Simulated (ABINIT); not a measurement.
AlAs, 2 atoms in the cell. Symmetry: F-43m, No. 216, cubic system. Conventional cell: a = 5.661 Å, b = 5.661 Å, c = 5.661 Å, α = 90.00°, β = 90.00°, γ = 90.00°. As (site symmetry -43m) is surrounded by 4 Al at 2.45 Å. Al (site symmetry -43m) is surrounded by 4 As at 2.45 Å. 

| Property | Result |
| --- | --- |
| Program | ABINIT 10.8.3 (patched build) |
| Task | single point |
| Functional | LDA |
| Potentials or basis | PseudoDojo NC SR LDA v0.4.1 standard |
| Cutoff | 925 eV |
| k mesh | 6 × 6 × 6 |
| Occupations | fermi-dirac, width 0.05 eV |
| Spin | no spin polarisation |

Potentials or basis: PseudoDojo NC SR LDA v0.4.1 standard.

Run with:

```sh
$ abinit run.abi > log 2>&1
```

Hardware: 1 thread of Intel(R) Xeon(R) Processor @ 2.70GHz, on a shared host.

**Question.** Estimate the wall time of this run.

**Answer.** It took 20 s on 1 thread of Intel(R) Xeon(R) Processor @ 2.70GHz (shared host), peak memory 0.07 GiB. Counts: scf iterations 10, mpi ranks 1, k points 16, bands 13, plane waves 2909.
